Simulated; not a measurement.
# HgPd (Potarite) (P1): convergence with n extra bands

Aim: find how far n extra bands must go before the results for HgPd (Potarite) settle, at PBEsol. This setting moves, with any that are tied to it; all else stays.

All numbers are computed with an electronic-structure code; they aren't measurements. Logs are shortened: lines on timing, memory, paths and dates and some standing lists are left out, and cuts for length are marked.

### 1 The cell of the first run

The typed cell holds 2 atoms: a = 3.026 Å, b = 3.026 Å, c = 3.702 Å, α = 90.00°, β = 90.00°, γ = 90.00°.

The cell isn't the ideal one: atoms moved at random, drawn with an rms of 0.05 Å.

### 2 With n extra bands 1

Input file input.yaml:

```yaml
crystal:
  lattice:
    - [3.026, 0.0, 0.0]
    - [0.0, 3.026, 0.0]
    - [0.0, 0.0, 3.702]
  atoms:
    - { symbol: Hg, position: [0.009398, -0.002393, 0.007293] }
    - { symbol: Pd, position: [0.510489, 0.507948, 0.490876] }
hamiltonian:
  xc: pbesol
  pseudopotentials: { kind: paw }
kpoints:
  mp_grid: { grid: [6, 6, 5] }
scf:
  occupations: { method: fermi_dirac, width: 0.05 }
  n_extra_bands: 1
output:
  forces: true
  stress: true
  eigenvalues: true
```

Potentials or basis: built-in PAW.

Run with:

```
$ dft run input.yaml --threads 2 --pin off --max-ram 5632MiB --backend cpu --events-out ev --progress --plain --runs-dir out
```

Run time: 3.2 s. Hardware: 2 threads of Arm Neoverse V2, shared host; peak memory 0.35 GiB.

What came out:

```yaml
Free_energy: -20575.1455 eV
Pressure: 0.1 GPa
Largest_force: 0.454 eV/Å
Band_gap_on_the_k_mesh: none (metal or under the smearing width)
```

### 3 With n extra bands 2

input.yaml, as its differences from that of step 2:

```diff
@@ -15,3 +15,3 @@
   occupations: { method: fermi_dirac, width: 0.05 }
-  n_extra_bands: 1
+  n_extra_bands: 2
 output:
```

Potentials or basis: built-in PAW.

Run with:

```
$ dft run input.yaml --threads 2 --pin off --max-ram 5632MiB --backend cpu --events-out ev --progress --plain --runs-dir out
```

It took 2.6 s on 2 threads of Arm Neoverse V2, shared host; peak memory 0.35 GiB.

What came out:

```
Free energy            : -20575.1455 eV
Pressure               : 0.1 GPa
Largest force          : 0.454 eV/Å
Band gap on the k mesh : none (metal or under the smearing width)
```

### 4 With n extra bands 4

input.yaml, as its differences from that of step 3:

```diff
@@ -15,3 +15,3 @@
   occupations: { method: fermi_dirac, width: 0.05 }
-  n_extra_bands: 2
+  n_extra_bands: 4
 output:
```

Run with:

```
$ dft run input.yaml --threads 2 --pin off --max-ram 5632MiB --backend cpu --events-out ev --progress --plain --runs-dir out
```

It took 2.7 s on 2 threads of Arm Neoverse V2, shared host; peak memory 0.35 GiB.

What came out:

```yaml
Free_energy: -20575.1455 eV
Pressure: 0.1 GPa
Largest_force: 0.454 eV/Å
Band_gap_on_the_k_mesh: none (metal or under the smearing width)
```

### 5 With n extra bands 8

input.yaml, as its differences from that of step 4:

```diff
@@ -15,3 +15,3 @@
   occupations: { method: fermi_dirac, width: 0.05 }
-  n_extra_bands: 4
+  n_extra_bands: 8
 output:
```

Run with:

```
$ dft run input.yaml --threads 2 --pin off --max-ram 5632MiB --backend cpu --events-out ev --progress --plain --runs-dir out
```

It took 3.1 s on 2 threads of Arm Neoverse V2, shared host; peak memory 0.36 GiB.

The run converged. Its results:

```yaml
Free_energy: -20575.1455 eV
Pressure: 0.1 GPa
Largest_force: 0.454 eV/Å
Band_gap_on_the_k_mesh: none (metal or under the smearing width)
```

### 6 With n extra bands 16

input.yaml, as its differences from that of step 5:

```diff
@@ -15,3 +15,3 @@
   occupations: { method: fermi_dirac, width: 0.05 }
-  n_extra_bands: 8
+  n_extra_bands: 16
 output:
```

Potentials or basis: built-in PAW.

Run with:

```
$ dft run input.yaml --threads 2 --pin off --max-ram 5632MiB --backend cpu --events-out ev --progress --plain --runs-dir out
```

It took 3.8 s on 2 threads of Arm Neoverse V2, shared host; peak memory 0.39 GiB.

The run converged. Its results:

- Free energy: -20575.1455 eV
- Pressure: 0.1 GPa
- Largest force: 0.454 eV/Å
- Band gap on the k mesh: none (metal or under the smearing width)

### 7 With n extra bands 32

input.yaml, as its differences from that of step 6:

```diff
@@ -15,3 +15,3 @@
   occupations: { method: fermi_dirac, width: 0.05 }
-  n_extra_bands: 16
+  n_extra_bands: 32
 output:
```

Potentials or basis: built-in PAW.

Run with:

```
$ dft run input.yaml --threads 2 --pin off --max-ram 5632MiB --backend cpu --events-out ev --progress --plain --runs-dir out
```

The log of the run:

```text
Warning: RAYON_NUM_THREADS=2 ignored (pool sized by the plan → 2); use --threads N
scf.n_extra_bands = 32 over 19 filled bands (N_el = 38.0): the run solves 51 bands
Engine: dft, aarch64-unknown-linux-gnu
Pseudopotentials: kind: paw
Pseudopotential: Hg, paw, valence charge 20, recommended cutoff 420 eV (normal), Hg.paw
Pseudopotential: Pd, paw, valence charge 18, recommended cutoff 420 eV (normal), Pd.paw
Functional definition: PBEsol
  exchange = pbesol_x
  correlation = pbesol_c
Crystal: 2 atoms, lattice volume = 33.898 Å³
Basis set: ecut = 420 eV, 629 PW (Γ), exchange–correlation on 48×48×50 points (8 copies of the dense FFT grid, shifted against one another)
Bands: 51, of which v1, the nominal top of the filled ones, is band 19 counted from 1 (18 counted from 0)
Symmetry: 1 space group operations
Space group: P1 (ITA 1), of the structure as read, at distance tolerance 3.2e-5 Å
k-points: 92 of 180 (time reversal used)
Non-local potential: Hg, projectors of the file, l = 0: 3, l = 1: 2, l = 2: 2, l = 3: 1
Non-local potential: Pd, projectors of the file, l = 0: 2, l = 1: 2, l = 2: 2, l = 3: 1
PAW form: soft (Blöchl's): semilocal exchange-correlation on the pseudo side does not see the compensation charge
PAW frozen core: Hg, regenerated for the run's functional, and the local potential with it (the file was generated under x = pbe(κ = 0.804, μ = 0.2195149727645171), c = pbe(β = 0.06672455060314922))
PAW frozen core: Pd, regenerated for the run's functional, and the local potential with it (the file was generated under x = pbe(κ = 0.804, μ = 0.2195149727645171), c = pbe(β = 0.06672455060314922))
PAW one-centre angular grid: Hg, 590 points (default); XC on 64 Gauss nodes
PAW one-centre angular grid: Pd, 590 points (default); XC on 64 Gauss nodes
Initial density: superposition of atomic densities (neutral atoms: chi_scale 0, normalization atom), corrected by the library's trained network
Initial wavefunctions: pseudopotential atomic-orbital guess
Functional: x = pbesol(κ = 0.804, μ = 0.12345679012345678), c = pbesol(β = 0.046)
SCF iter   1: F=—  HF=-20575.158877 eV  |F-HF|=—  |Δ(HF+E_count)|=         —  Δρ=1.25e-2  dr2=6.12e-2  ethr=1.77e-3  ⟨swp⟩=5.6  Hψ=18733  notcnv=0  defer=1637
preconditioner: auto → Kerker (q_TF=auto, 2.781 Å⁻¹)  [metal: Δε(μ)=0.101 eV  Ē_g=32.714 eV  σ=0.050 eV  W_gap=0.46  n_scr=14 (ndim 8)  ℏωp=29.9 eV  f_vac=0.000  D(μ)=0.65/eV (n_scr^D=2)]
SCF iter   2: F=—  HF=-20575.146282 eV  |F-HF|=—  |Δ(HF+E_count)|=   1.26e-2  Δρ=3.18e-3  dr2=2.47e-3  ethr=1.61e-4  ⟨swp⟩=2.0  Hψ=6071  notcnv=0  defer=2239
preconditioner: auto → none  [insulator: Δε(μ)=0.135 eV  Ē_g=32.754 eV  σ=0.050 eV  W_gap=0.59  n_scr=14 (ndim 8)  ℏωp=29.9 eV  f_vac=0.000  D(μ)=0.56/eV (n_scr^D=2)  ε∞_Penn≈1.8]
SCF iter   3: F=—  HF=-20575.145525 eV  |F-HF|=—  |Δ(HF+E_count)|=   7.57e-4  Δρ=1.00e-3  dr2=1.76e-4  ethr=6.50e-6  ⟨swp⟩=2.2  Hψ=3269  notcnv=0  defer=2239
SCF iter   4: F=—  HF=-20575.145514 eV  |F-HF|=—  |Δ(HF+E_count)|=   1.12e-5  Δρ=2.09e-4  dr2=8.72e-6  ethr=4.63e-7  ⟨swp⟩=2.1  Hψ=2898  notcnv=0  defer=2239
SCF iter   5: F=—  HF=-20575.145514 eV  |F-HF|=—  |Δ(HF+E_count)|=   4.00e-7  Δρ=3.68e-5  dr2=2.84e-7  ethr=2.30e-8  ⟨swp⟩=2.6  Hψ=3668  notcnv=0  defer=2239
SCF iter   6: F=-20575.145514 eV  HF=-20575.145514 eV  |F-HF|=3.48e-8  |Δ(HF+E_count)|=   3.01e-7  Δρ=1.09e-5  dr2=5.77e-8  ethr=2.63e-10  ⟨swp⟩=11.0  Hψ=26557  notcnv=0
SCF 1 converged in 6 iterations: F = -20575.145514 eV  dr2 = 5.77e-8
SCF converged after 6 iterations
Free energy (F): -20575.145514 eV
Harris-Foulkes:  -20575.145514 eV  (|F-HF|=3.48e-8)
Internal energy: -20575.140332 eV  (E = F + TS)
E sigma→0 (E₀):  -20575.142923 eV
Entropy (-TS):   -0.005182 eV (-2.591 meV/atom)
Fermi energy:    19.701661 eV
--- Per-component energies (eV) ---
  E_band       = -446.764247
  E_kinetic    = 1118.946223
  E_local      = -3918.328580  (includes V_loc(G=0)·N_el)
  E_nonlocal   = 295.791870
  E_hartree    = 1651.636506
  E_xc         = -387.508507
  E_vxc        = -474.092263  (∫ρ·V_xc dr)
  E_paw        = -13485.306695  (= ΣΔE_a)
  E_vpaw       = -772.352624  (= ΣTr[D̂ρ^β])
  E_aug_tail   = 0.001118  (compensation charges beyond the density's cutoff)
  E_ewald      = -5851.003443
  E_core_change = 0.631175  (= ΣΔE_core)
  E_smearing   = -0.005182  (= −TS)
  E_closure    = -0.000000  (closes the sum)
  Σ components = -20575.145514   (vs F -20575.145514, Δ=0.00e0)
--- Forces (eV/Å), atoms counted from 1 ---
  atom   1  Hg     0.01484549     0.14015238    -0.43179449
  atom   2  Pd    -0.01484513    -0.14015001     0.43162462
  max |Σ_I F_I| component: 1.70e-4 eV/Å
--- Stress (GPa, compression-positive) ---
        0.226196       0.007985      -0.025056
        0.007985       0.175566      -0.236587
       -0.025056      -0.236587      -0.205181
  P = ⅓ Tr σ = 0.0655 GPa (0.655 kbar)
--- Band table (eV; the first three rows and the last of 92) ---
  k-point 0: bands = ["-95.6682", "-64.5988", "-44.0464", "-44.0463", "-44.0399", "-30.3883", "-30.3288", "-30.3286", "9.7941", "10.9982", "11.2908", "12.5942", "12.5965", "13.0922", "16.1886", "16.8239", "18.0431", "18.0458", "18.1740", "22.1907", "27.6351", "27.6419", "27.9823", "34.4583", "34.4822", "35.9239", "37.2436", "37.2534", "39.7813", "43.2716", "44.4040", "45.1398", "46.0906", "46.0961", "46.5513", "46.5794", "51.4375", "51.9882", "53.8731", "54.4893", "54.5994", "55.0600", "57.1508", "57.1874", "58.7364", "58.7399", "59.7910", "62.3392", "62.3557", "62.4602", "62.9091"]
  k-point 1: bands = ["-95.6682", "-64.5987", "-44.0463", "-44.0462", "-44.0406", "-30.3912", "-30.3289", "-30.3286", "10.2032", "11.0732", "11.5962", "12.6334", "12.6350", "13.1233", "16.0345", "16.5853", "17.7171", "17.7174", "18.1123", "19.8643", "28.7008", "28.7028", "31.2105", "34.1749", "34.6151", "35.8040", "37.0399", "37.0492", "37.1492", "43.0816", "43.0843", "45.3653", "45.6947", "46.7868", "49.7530", "49.7593", "50.0120", "50.8109", "50.9607", "51.3900", "51.8432", "55.9026", "56.7804", "56.7963", "57.0852", "62.6646", "62.7734", "63.1578", "63.4358", "63.6115", "63.6384"]
  k-point 2: bands = ["-95.6682", "-64.5986", "-44.0461", "-44.0461", "-44.0417", "-30.3959", "-30.3290", "-30.3287", "10.8540", "11.2033", "12.7032", "12.7036", "12.8164", "13.1749", "15.1095", "15.7808", "17.2375", "17.2400", "17.8736", "18.0113", "31.2658", "31.2775", "33.6999", "34.8206", "34.9446", "34.9971", "35.0364", "35.5883", "36.9632", "43.0242", "43.0292", "43.2414", "46.3560", "46.3794", "47.1534", "48.1115", "49.4338", "50.9579", "52.3249", "52.3654", "52.6567", "52.6928", "55.7113", "55.7163", "59.2563", "63.9931", "64.6997", "65.5953", "66.0043", "66.0621", "67.2162"]
  k-point 91: bands = ["-95.6660", "-64.5888", "-44.0862", "-44.0862", "-44.0349", "-30.4001", "-30.3999", "-30.3812", "11.2788", "11.7516", "11.7522", "12.9955", "13.8546", "15.3001", "15.6160", "15.6168", "17.8783", "18.7250", "21.3370", "23.9416", "23.9433", "26.1864", "26.9739", "27.0091", "27.3294", "27.5526", "41.4486", "41.4491", "43.6011", "45.0703", "45.2890", "45.3278", "48.0460", "48.0542", "49.8656", "50.2942", "50.6503", "50.6731", "51.1482", "52.3519", "57.1226", "57.6519", "58.0086", "58.1046", "60.4400", "60.5529", "60.5708", "60.8011", "63.1175", "63.1299", "65.4577"]
```

Run time: 5.1 s. Hardware: 2 threads of Arm Neoverse V2, shared host; peak memory 0.43 GiB.

Results:

```
Free energy            : -20575.1455 eV
Pressure               : 0.1 GPa
Largest force          : 0.454 eV/Å
Band gap on the k mesh : none (metal or under the smearing width)
```

### 8 Result

```csv
n extra bands,"energy less the tightest run, at zero smearing (meV/atom)",SCF cycles,CPU time (s),peak memory (GiB)
1,0.00,6,6.2,0.35
2,0.00,6,5,0.35
4,0.00,6,5.2,0.35
8,0.00,6,6,0.36
16,0.00,6,7.4,0.39
32,0.00,6,10,0.43
```

Against the tightest run, the energy stays within 1 meV/atom from 1 on. The tightest run that finished is the yardstick and may itself not be fully converged.

Caveats: the PAW data sets come from PBE, with cores solved anew for the run's functional, which leaves a small shift of forces and pressure.
